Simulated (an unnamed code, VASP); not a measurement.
# Si24HO47 (H_O): VASP beside the unnamed code

Aim: how closely do two programs agree when they are given the same cell, functional and k mesh? The cell is taken from a series of runs on this material, whose earlier steps may have relaxed, scaled, displaced or heated it; both programs get it as it stands.

Calculated with the unnamed code; plane waves, with VASP 6.6.1 beside it; HSE06.

## 1. Starting point

The cell holds 72 atoms: 24 Si, 47 O and 1 H. Its edges and angles: a = 9.842 Å, b = 9.842 Å, c = 10.833 Å, α = 90.0°, β = 90.0°, γ = 120.0°. It derives from SiO2 (SiO2 (P3_121)). Nearest the centre at fractional (0.293, 0.428, 0.559): H72 at 0.39 Å, Si4 at 1.75 Å, Si12 at 1.81 Å, O33 at 2.57 Å, O46 at 2.74 Å, O25 at 2.77 Å, O32 at 2.81 Å, O30 at 2.85 Å.

Coordinates:

```
Si O H
1.0
     9.84220    0.00000    0.00000
    -4.92110    8.52360    0.00000
     0.00000    0.00000   10.83307
Si O H
24 47 1
Cartesian
  1.3184 2.2983 0.0003
  -1.1042 1.9632 3.5959
  2.3206 0.0146 1.7819
  1.4079 2.1929 5.3023
  8.6758 2.0131 9.0621
  2.2747 0.0473 7.2255
  -1.1861 6.5094 10.8213
  -3.6252 6.2906 3.6066
  -0.1683 4.2630 1.8091
  -1.2236 6.5671 5.4641
  6.2180 6.2705 9.0063
  -0.3062 4.3668 7.3088
  6.2140 2.2180 0.0286
  3.9088 1.9191 3.5538
  2.2797 8.4976 1.8337
  6.3104 2.2373 5.3973
  3.7720 2.0051 9.0307
  2.3282 8.5190 7.2428
  3.7527 6.5024 0.0058
  1.2518 6.2582 3.6594
  4.7991 4.2571 1.7990
  3.7450 6.4890 5.4181
  1.2733 6.2991 9.0776
  4.8069 4.2312 7.1876
  0.3816 1.6745 4.1577
  0.7971 3.6724 0.6592
  -1.0782 3.0967 2.4464
  1.4029 1.1881 1.1713
  3.3882 0.5687 2.8566
  2.9196 2.2839 4.7631
  0.3120 1.8071 9.6694
  -1.2221 3.1980 7.9681
  1.3412 1.2003 6.5856
  3.2207 0.6358 8.3912
  2.7715 2.5380 10.1806
  -2.1823 6.0483 4.2757
  -1.7647 7.8811 0.5800
  -3.5491 7.4443 2.4835
  -1.1132 5.3914 1.1526
  0.7280 4.8894 2.9962
  0.2634 6.7144 4.8550
  -2.1686 6.0026 9.6462
  -1.7299 7.9876 6.0272
  -3.5668 7.4180 7.8708
  -1.2732 5.5375 6.7107
  0.6755 4.9328 8.4782
  0.2847 6.8174 10.2423
  5.3837 1.7279 4.1725
  5.7217 3.6213 0.6418
  3.8908 3.1112 2.4689
  6.2468 1.1017 1.1922
  8.1575 0.6009 2.9705
  7.7993 2.4705 4.8152
  5.2191 1.7391 9.6854
  5.7420 3.6086 6.0250
  3.8801 3.0994 7.8535
  6.3246 1.1242 6.5636
  8.2009 0.6359 8.3759
  7.6924 2.4155 10.2717
  2.7123 5.9993 4.2814
  3.2112 7.8635 0.6766
  1.3324 7.3862 2.5127
  3.8404 5.3750 1.1551
  5.7403 4.9120 2.9310
  5.1839 6.7519 4.7531
  2.7329 6.0138 9.6903
  3.2469 7.8567 6.0969
  1.3726 7.4120 7.9145
  3.8353 5.3374 6.5395
  5.7189 4.8955 8.3363
  5.2004 6.7424 10.1724
  1.0009 3.5376 5.7491
```

## 2. The unnamed code: single point, HSE06

The unnamed code runs on its PAW soft_1 files.

A single point takes one fixed geometry, so differences don't come from the geometry; what else differs is listed under the comparison.

input.yaml reads:

```yaml
crystal:
  checkpoint: "../q0_M1.hrelax.run"
  host: checkpoint
basis:
  ecutwfc: 420
  xc_grid: 2
hamiltonian:
  xc: hse06
  pseudopotentials: { kind: paw, paw: { folder: soft_1 } }
kpoints:
  mp_grid: { grid: [1, 1, 1] }
magnetization:
  spin_polarized: true
  initial_magnetization: 1
  spin_locking: { lock_magnetization: hard }
scf:
  occupations: { method: fermi_dirac, width: 0.01 }
  max_iter: 100
output:
  forces: true
  charged_corrections:
    epsilon: [2.49, 2.49, 2.52]
    static_epsilon: [4.64, 4.64, 4.86]
    defect_position: [0.293394, 0.427912, 0.558959]
  eigenvalues: true
  eigenstates: { localisation: true }
  populations: true
  efg: {}
  write_density: true
  write_potential: true
  volumetric_format: npy
checkpoint:
  read: "../q0_M1.hrelax.run"
  write: "../q0_M1.hyb.run"
  compress: false
  write_wavefunctions: false
  write_every: 100000
```

Run with:

```sh
$ dft run input.yaml --threads 8 --pin off --max-ram 14131MiB --backend cpu --events-out ev --progress --plain --runs-dir out
```

Numbers of over 12 decimals in the logs are rounded to 6 here.

Output:

```text
Warning: checkpoint.read: where the exact-exchange loop starts from the saved orbitals it accepts no state on its first cycle, because this run fills its levels by another recipe than the state's run did (scf.occupations, or the total moment that magnetization.spin_locking.lock_magnetization: hard holds), or the state does not say by which it was filled: a small first step does not show that the loop stands at its own fixed point
crystal.checkpoint: the structure is that of <dir>, a `relax` run, at its step 7: its result, under hse06 at a charge of 0 e; 72 atoms read, 0 with a starting moment; crystal.structure_sha256 for this input is
exact exchange: scf.exx.singularity resolves to wigner_seitz, which cuts the screened interaction at the faces of the exchange supercell's Wigner-Seitz cell, so that each pair interacts once, at the shortest of its separations (the periodic images that this leaves out come, for a point-like exchange hole, to about 0.009 eV on a filled level). The cut falls within the interaction's reach, and what an exchange supercel [...]
Engine: dft, x86_64-unknown-linux-gnu
Pseudopotentials: kind: paw
Pseudopotential: Si, paw, valence charge 4, recommended cutoff 420 eV (normal), soft_1/Si.paw
Pseudopotential: O, paw, valence charge 6, recommended cutoff 420 eV (normal), soft_1/O.paw
Pseudopotential: H, paw, valence charge 1, recommended cutoff 420 eV (normal), soft_1/H.paw
Functional definition: HSE06
  parameter a = 0.25
  parameter omega = 0.11/bohr
  exchange = pbe_x - a*pbe_x_sr(omega) + a*exact_x_sr(omega)
  correlation = pbe_c
Crystal: 72 atoms, lattice volume = 908.797 Å³
Basis set: ecut = 420 eV, 17845 PW (Γ), exchange–correlation on 144×144×150 points (8 copies of the dense FFT grid, shifted against one another)
Bands: 262, of which v1, the nominal top of the filled ones, is band 190 counted from 1 (189 counted from 0)
Symmetry: 1 space group operations
Space group: P1 (ITA 1), of the structure as read, at distance tolerance 9.7e-5 Å
Magnetic group: BNS 1.1 (UNI 1), of the structure as read, at distance tolerance 9.7e-5 Å
k-points: 1
Non-local potential: Si, projectors of the file, l = 0: 2, l = 1: 2, l = 2: 1
Non-local potential: O, projectors of the file, l = 0: 2, l = 1: 2, l = 2: 1
Non-local potential: H, projectors of the file, l = 0: 2, l = 1: 1
PAW form: soft (Blöchl's): semilocal exchange-correlation on the pseudo side does not see the compensation charge
PAW frozen core: Si, regenerated for the run's functional, and the local potential with it (the file was generated under x = pbe(κ = 0.804, μ = 0.219515), c = pbe(β = 0.066725))
PAW frozen core: O, regenerated for the run's functional, and the local potential with it (the file was generated under x = pbe(κ = 0.804, μ = 0.219515), c = pbe(β = 0.066725))
PAW one-centre angular grid: Si, 110 points (default); XC on 64 Gauss nodes
PAW one-centre angular grid: O, 110 points (default); XC on 96 Gauss nodes
PAW one-centre angular grid: H, 110 points (default); XC on 64 Gauss nodes
Initial density: read from a saved state, or passed on in memory by an earlier SCF of this step, an earlier step, the calling program or the single point that the run made first
Stability of the state it starts from, as read at its close in the collinear treatment: not read, because the functional holds exact exchange (a hybrid, or Hartree-Fock), whose exchange loop this test does not read (fock_operator); its run was given moments
Starting moments: Σ|m| = 1 μB on 72 of 72 sites; this step starts from the density that it was given
Initial wavefunctions: those read from a saved state, or passed on in memory by an earlier step or the calling program
Functional: x = pbe(κ = 0.804, μ = 0.219515) + 0.25 (exact − pbe) at short range (hse, ω = 0.207870 Å⁻¹), c = pbe(β = 0.066725); HSE06 as pw.x's `hse` composes it (authors' and Libxc's form: `xc: wpbeh`)
[...]
atom  67  O  V_zz =    +9.220705   η = 0.2253   by run symmetry: allowed
            electrostatic potential = -619.120722 V   contact ρ = 2153.401265 e/Å³   contact ρ_s (e/Å³): all electrons +0.010594, valence +0.010914
  atom  68  O  V_zz =    +9.404130   η = 0.1795   by run symmetry: allowed
            electrostatic potential = -619.101114 V   contact ρ = 2153.242336 e/Å³   contact ρ_s (e/Å³): all electrons +0.000269, valence +0.000370
  atom  69  O  V_zz =    +9.378112   η = 0.1784   by run symmetry: allowed
            electrostatic potential = -619.096107 V   contact ρ = 2153.321557 e/Å³   contact ρ_s (e/Å³): all electrons +0.004169, valence +0.004089
  atom  70  O  V_zz =    +9.190001   η = 0.2213   by run symmetry: allowed
            electrostatic potential = -619.112631 V   contact ρ = 2153.349344 e/Å³   contact ρ_s (e/Å³): all electrons +0.000799, valence +0.000841
  atom  71  O  V_zz =    +9.513307   η = 0.1808   by run symmetry: allowed
            electrostatic potential = -619.128158 V   contact ρ = 2153.244356 e/Å³   contact ρ_s (e/Å³): all electrons +0.003131, valence +0.003342
  atom  72  O  V_zz =    +9.637620   η = 0.1844   by run symmetry: allowed
            electrostatic potential = -619.063698 V   contact ρ = 2153.256852 e/Å³   contact ρ_s (e/Å³): all electrons +0.002284, valence +0.002269
--- Band table (eV) ---
  k-point 0 ↑: bands = [... 186 lower, 0.9846, 1.0097, 1.0299, 5.2119, 9.0032, 10.2764, 10.3705, 10.9813, ... 68 higher]
  k-point 0 ↓: bands = [... 186 lower, 0.9891, 1.0274, 1.0394, 8.0674, 9.0588, 10.5158, 10.6835, 10.9935, ... 68 higher]
--- Löwdin populations: 72 sites ---
  site symbol       q [e]    m [muB]
     0     Si      2.2021     0.0003
     1     Si      2.2068     0.0011
     2     Si      2.2040     0.0001
     3      O      6.7835     0.0095
     4      O      6.7870     0.0001
     5      O      6.7874    -0.0000
     6      O      6.7877     0.0000
     7      O      6.7867     0.0003
     8      O      6.7888     0.0154
     9     Si      2.4561     0.1034
    10     Si      2.2099     0.0082
    11     Si      2.2081     0.0012
    12      O      6.7873     0.0001
    13      H      1.1337    -0.0245
    14      O      6.7729     0.0452
    15      O      6.7834     0.0016
    16      O      6.7873     0.0000
    17      O      6.7874     0.0000
    18     Si      2.2042     0.0006
    19     Si      2.2032     0.0000
    20     Si      2.2022     0.0001
    21      O      6.7888    -0.0000
    22      O      6.7897     0.0000
    23      O      6.7868     0.0000
[...]
64     Si      2.2131     0.0096
    65     Si      2.2014     0.0003
    66      O      6.7873     0.0003
    67      O      6.7887     0.0000
    68      O      6.7879    -0.0001
    69      O      6.7903     0.0000
    70      O      6.7873     0.0001
    71      O      6.7878     0.0000
  spilling = 0.013987 (of n_electrons = 379.000000)
```

The job ended after 60 s (8 threads of Intel Xeon 6975P-C (Granite Rapids), shared host; peak memory 2.5 GiB).

## 3. VASP: single point, HSE06

The same cell, functional, mesh and smearing now go to VASP, with its own data sets.

Lines of VASP's logs that name or quote its potential files are left out.

The run reads the wave functions of an earlier VASP run, which isn't shown here.

INCAR reads:

```
SYSTEM = Si24HO47
PREC = Accurate
ENCUT = 520
EDIFF = 1E-06
NELM = 100
ISMEAR = -1
SIGMA = 0.01
LREAL = Auto
ALGO = Normal
LHFCALC = .TRUE.
AEXX = 0.25
GGA = PE
HFSCREEN = 0.208
LASPH = .TRUE.
NBANDS = 239
ISPIN = 2
MAGMOM = -0 0 0 0.02 0 0 -0 -0 0 -0 0 0.1 0 0 0 -0 -0 0 0 -0 -0 -0 0 0 0.01 0 -0 0 0 0.01 0 0.04 0 -0 0 -0 0 0 0 0 0 0 0 0 0.06 0.04 0 0 0 -0 0 0 0 0 0 0 -0 0 0 0 0 -0 0 -0 0 0 0 0 0 0 0 0.02
PRECFOCK = Fast
LORBIT = 11
LWAVE = .FALSE.
LCHARG = .FALSE.
ISIF = 2
NUPDOWN = 1
```

POSCAR reads:

```
Si24HO47
1.0
    9.8422041343      0.0000000000      0.0000000000
   -4.9211020672      8.5235988096      0.0000000000
    0.0000000000      0.0000000000     10.8330695259
Si O H
24 47 1
Direct
    0.2687742376      0.2696407916      0.0000242331
    0.0029667840      0.2303220030      0.3319370709
    0.2366319535      0.0017070385      0.1644867158
    0.2716793640      0.2572712666      0.4894559126
    0.9995770048      0.2361832863      0.8365180909
    0.2338986765      0.0055537759      0.6669873590
    0.2613380670      0.7636966289      0.9989153810
    0.0006763315      0.7380261822      0.3329213233
    0.2329711917      0.5001393649      0.1669977722
    0.2609132163      0.7704667809      0.5043928058
    0.9995947176      0.7356578680      0.8313688946
    0.2250509709      0.5123165566      0.6746750182
    0.7614766785      0.2602187824      0.0026358217
    0.5097182828      0.2251527039      0.3280547897
    0.7300987857      0.9969544513      0.1692708675
    0.7723951473      0.2624856516      0.4982236174
    0.5008653903      0.2352394227      0.8336200870
    0.7362867258      0.9994635531      0.6685861346
    0.7627271271      0.7628748659      0.0005328268
    0.4942990031      0.7342176382      0.3377961763
    0.7373240736      0.4994483254      0.1660652723
    0.7611536504      0.7613035833      0.5001409320
    0.4988868187      0.7390231227      0.8379519231
    0.7366032820      0.4964084297      0.6634880515
    0.1370022965      0.1964595648      0.3837974991
    0.2964149799      0.4308467475      0.0608540031
    0.0721054771      0.3633127485      0.2258300243
    0.2122362397      0.1393857533      0.1081268944
    0.3776092946      0.0667229704      0.2636969203
    0.4306128397      0.2679540553      0.4396839209
    0.1377105035      0.2120109945      0.8925780259
    0.0634262805      0.3751963866      0.7355305034
    0.2066825864      0.1408215552      0.6079146066
    0.3645323088      0.0745948733      0.7745926179
    0.4304733499      0.2977607107      0.9397697116
    0.1330698291      0.7095896384      0.3946854322
    0.2830100322      0.9246181250      0.0535359460
    0.0760817002      0.8733705792      0.2292525930
    0.2031570355      0.6325247966      0.1063932169
    0.3607813091      0.5736260786      0.2765755059
    0.4206364769      0.7877395566      0.4481665818
    0.1317738199      0.7042275330      0.8904444928
    0.2927944956      0.9371211349      0.5563731159
    0.0727402999      0.8702860389      0.7265486475
    0.1954784072      0.6496717835      0.6194643750
    0.3579877832      0.5787183136      0.7826190659
    0.4288397989      0.7998276442      0.9454639785
    0.6483642139      0.2027180896      0.3851655785
    0.7937648096      0.4248507939      0.0592426156
    0.5778285479      0.3650144411      0.2279007096
    0.6993280329      0.1292568310      0.1100528196
    0.8640719528      0.0704961785      0.2742049408
    0.9373523025      0.2898366297      0.4444889849
    0.6322930116      0.2040337157      0.8940572358
    0.7950836552      0.4233624675      0.5561691917
    0.5760414525      0.3636304632      0.7249546982
    0.7085422897      0.1318926897      0.6058834386
    0.8705378540      0.0746045505      0.7731791516
    0.9232652048      0.2833943967      0.9481803354
    0.6275076448      0.7038496063      0.3952142503
    0.7875448807      0.9225521912      0.0624573874
    0.5686549395      0.8665568429      0.2319506098
    0.7054957010      0.6306041264      0.1066234248
    0.8713782721      0.5762836844      0.2705600396
    0.9227713924      0.7921459656      0.4387551351
    0.6304441361      0.7055443373      0.8945142700
    0.7907701839      0.9217570332      0.5628075015
    0.5742495249      0.8695807430      0.7305893042
    0.7027770542      0.6261868981      0.6036620597
    0.8682321299      0.5743428753      0.7695267860
    0.9238910331      0.7910251047      0.9390181275
    0.3092138347      0.4150395378      0.5306955585
```

KPOINTS reads:

```
Automatic mesh
0
Gamma
1 1 1
0 0 0
```

Potentials, in the order of the species: Si, O and H (PBE family, release 64).

Run with:

```sh
$ export OMP_NUM_THREADS=3
$ mpirun -np 1 vasp_gam
```

Output:

```text
[banner, memory and clock lines left out]
running    1 mpi-ranks, on    1 nodes
[...]
Offloading initialized ...    1 GPUs detected
[...]
LDA part: xc-table for (Slater+PW92), standard interpolation
 found WAVECAR, reading the header
 POSCAR, INCAR and KPOINTS ok, starting setup
[...]
reading WAVECAR
 the WAVECAR file was read successfully
 initial charge from wavefunction
 entering main loop
       N       E                     dE             d eps       ncg     rms          rms(c)
DAV:   1    -0.689583474515E+03   -0.68958E+03   -0.11322E+01  1088   0.868E+00    0.157E+01
DAV:   2    -0.689675077778E+03   -0.91603E-01   -0.45453E-01  1136   0.142E+00    0.114E+01
DAV:   3    -0.689640290116E+03    0.34788E-01   -0.38460E-02  1136   0.399E-01    0.686E+00
DAV:   4    -0.689632581866E+03    0.77083E-02   -0.12968E-02  1136   0.210E-01    0.392E+00
[...]
DAV:   9    -0.689629272784E+03    0.15003E-04   -0.13883E-05  1120   0.105E-02    0.232E-01
DAV:  10    -0.689629270885E+03    0.18990E-05   -0.47326E-06  1056   0.644E-03    0.132E-01
DAV:  11    -0.689629271763E+03   -0.87779E-06   -0.17221E-06   744   0.430E-03
   1 F= -.68962927E+03 E0= -.68962927E+03  d E =-.414037E-12  mag=     1.0000
```

Parts of OUTCAR (step 3):

```text
  Total        6.1005027      8.4333247      8.7637888     -1.3614509      2.6102411     -1.5203462
  in kB       10.7549727     14.8676561     15.4502527     -2.4001902      4.6017637     -2.6803170
  external PRESSURE =      13.6909605 kB  Pullay stress =       0.0000000 kB

 POSITION                                       TOTAL-FORCE (eV/Angst)
 -----------------------------------------------------------------------------------
      1.31840      2.29831      0.00026         0.006170      0.018312     -0.000833
     -1.10424      1.96317      3.59590         0.011593     -0.012004      0.005534
      2.32058      0.01455      1.78190        -0.010869     -0.004752     -0.000590
      1.40787      2.19288      5.30231        -0.007290      0.062346      0.019497
      8.67576      2.01313      9.06206         0.010995     -0.007078     -0.001200
      2.27475      0.04734      7.22552        -0.019590      0.001538      0.002502
[...]
-3.54913      7.44426      2.48351         0.024793      0.000059      0.006050
     -1.11321      5.39139      1.15257         0.022450      0.008660     -0.016558
      0.72801      4.88936      2.99616        -0.012336      0.006521     -0.010791
      0.26344      6.71438      4.85502        -0.005349     -0.020798      0.005862
     -2.16863      6.00255      9.64625        -0.004474      0.018594      0.010477
     -1.72993      7.98764      6.02723        -0.012471     -0.011393      0.008767
     -3.56684      7.41797      7.87075         0.015615     -0.004218      0.018594
[...]
-----------------------------------------------------------------------------------
    total drift:                                0.007105      0.000414     -0.003154

  FREE ENERGIE OF THE ION-ELECTRON SYSTEM (eV)
  ---------------------------------------------------
  free  energy   TOTEN  =      -689.6292717625 eV

  energy  without entropy=     -689.6292717625  energy(sigma->0) =     -689.62927176

 magnetization (x)
# of ion       s       p       d       tot
------------------------------------------
    1       -0.000  -0.000   0.000  -0.000
    2       -0.000   0.000   0.000   0.000
    3       -0.000   0.000   0.000   0.000
    4        0.032   0.041   0.000   0.074
    5        0.001   0.002   0.000   0.003
    6        0.000   0.000   0.000   0.000
    7       -0.000  -0.000   0.000  -0.000
    8       -0.000  -0.000   0.000  -0.000
    9       -0.000   0.000   0.000   0.000
   10       -0.000  -0.000   0.000  -0.000
   11       -0.000   0.000   0.000   0.000
   12        0.133   0.158   0.000   0.291
   13        0.000   0.000   0.000   0.000
[...]
--------------------------------------------------
tot          0.197   0.375   0.000   0.572

[... 3 further parts left out ...]
[key lines of the parts left out:]
E-fermi :  -0.0540
```

The run ends at a pressure of 1.37 GPa, with forces up to 0.066 eV/Å.

## 4. Differences

Known differences besides the potentials themselves: exact exchange at q = 0 is treated differently, which shows on coarse meshes; VASP keeps PBE cores, the unnamed code makes them for the functional; the cutoff is 420 eV in the unnamed code and 520 eV in VASP (PREC = Accurate, projectors in real space); VASP takes a coarser grid for exact exchange (PRECFOCK = Fast); site moments are counted in spheres of each program's own size. Total energies have different zeros and are not compared.

Both answers:

| quantity | unnamed code | VASP | difference |
| --- | --- | --- | --- |
| total moment, fixed by the input (μB) | 1.00 | 1.00 | 0.00 |
| moment on Si12 (μB) | 0.10 | 0.29 | -0.19 |
| moment on Si4 (μB) | 0.02 | 0.07 | -0.05 |
| moment on O45 (μB) | 0.06 | 0.06 | 0.00 |

The largest component of a force difference here is 56 meV/Å. The two runs ended with unlike total or site moments, perhaps in different magnetic states; the other differences may follow from that, so they don't measure the programs' precision.

## 5. What came out

```json
{
  "difference in moment on Si12 (single point, HSE06)": "-0.19 μB",
  "r.m.s. force difference (single point, HSE06)": "14 meV/Å"
}
```

**Reading.** The r.m.s. force difference is 14 meV/Å (single point, HSE06), beyond the 12 meV/Å picked in this series as the mark of a large difference. The runs of the single point, HSE06 pair ended with unlike moments, so it says little about numerical agreement. By the marks of this series, far apart in the single point, HSE06 pair: the r.m.s. force difference, 14 meV/Å. What causes the difference of the single point, HSE06 pair stays open here. How closely two codes agree says nothing of how well the functional describes the real material.

[Lines on the potential files, build, host, timing and source positions are cut from VASP's logs without a mark.]

[Logs are printed without paths, hosts, clocks, repeated set-up lines and the standing remarks that a program may print on its own settings, such as how far it seeks lower states.]

[Hosts, paths, dates, database ids (printed as entryN), source tags and the programs' standing remarks are cut or masked in the printed files.]

[VASP runs that did not converge can be left out without a line of their own.]
